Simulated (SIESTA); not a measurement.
Crystal: Te2Au.

```xyz
3
Lattice="3.5974 -2.2073 0.0000 3.5974 2.2073 0.0000 -0.0034 0.0000 5.0703" Properties=species:S:1:pos:R:3 pbc="T T T"
Au    0.0000    0.0000    0.0000
Te    2.2326    0.0000    3.6084
Te    4.9587    0.0000    1.4619
```

Base run:

* Program: SIESTA 5.4.2
* Functional: vdW-DF-cx
* Potentials or basis: PseudoDojo 0.4 standard (PBE files)
* Basis: DZP (energy shift 0.002 Ry)
* Grid cutoff: 800 Ry
* Energy shift: 0.002 Ry
* k mesh: 7 × 7 × 5
* Occupations: fermi-dirac, width 0.05 eV
* Spin: no spin polarisation

Its results: band gap on the k mesh none (metal or under the smearing width); pressure 0.7 GPa; largest force 0.509 eV/Å.

Q: The run is repeated on the same cell with these changes: functional from vdW-DF-cx to PBE; potentials or basis from PseudoDojo 0.4 standard (PBE files) to SG15 1.2 (PBE files) or PseudoDojo by element. What comes out?

A: Band gap on the k mesh none (metal or under the smearing width); pressure 4.5 GPa; largest force 0.550 eV/Å.

Caveats: semicore shells carry a single zeta, which can move pressures by several GPa and volumes by a few percent; spin-orbit coupling is left out, which moves the levels of the heavy elements; the basis of atomic orbitals isn't converged, which shifts pressures, moduli and gaps; the potentials were made for another functional, which shifts forces and pressure (some runs).

Wall times with 3 atoms in the input: PBE band structure, 62 s; vdW-DF-cx band structure, 1.8 min. They ran on one thread of Arm Neoverse V1. Launch command of the longer: `siesta < Te2Au.fdf > Te2Au.out 2>&1`. Each time covers all that its run computed. The hosts were shared with other jobs.
